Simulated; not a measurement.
TiPd: the effect of functional

The system is TiPd.

```
Pd Ti
1.0
     3.24237    0.00000    0.00000
     0.00000    3.24237    0.00000
     0.00000    0.00000    3.24237
Pd Ti
1 1
Direct
  0.00000 0.00000 0.00000
  0.50000 0.50000 0.50000
```

The cell isn't the ideal one: volume scaled by 1.06.

Alike in all runs:

| Quantity | Value |
| --- | --- |
| Program | unnamed code |
| Task | single point |
| Potentials or basis | built-in PAW |
| k mesh | 8 × 8 × 8 |
| Occupations | fermi-dirac, width 0.05 eV |
| Spin | no spin polarisation |

| functional | cutoff | pressure (GPa) |
| --- | --- | --- |
| LDA | 420 eV (not typed: the program's choice for these potentials) | -18.0 |
| PBEsol | 420 eV (not typed: the program's choice for these potentials) | ? |
| r2SCAN | 500 eV (not typed: the program's choice for these potentials) | -11.1 |

Task: What does the run with functional PBEsol give?

Result: Pressure -13.8 GPa.

Caveats: the PAW data sets come from PBE, with cores solved anew for the run's functional, which leaves a small shift of forces and pressure.

Wall time of the runs with 2 atoms in the input: PBEsol single point, 3.6 s; LDA single point, 4.5 s; r2SCAN single point, 7.5 s. They ran on 2 threads of Intel Xeon at 2.5 GHz (Skylake/Cascade Lake). This isn't a like-for-like benchmark. The hosts were shared, and the program was a development build.
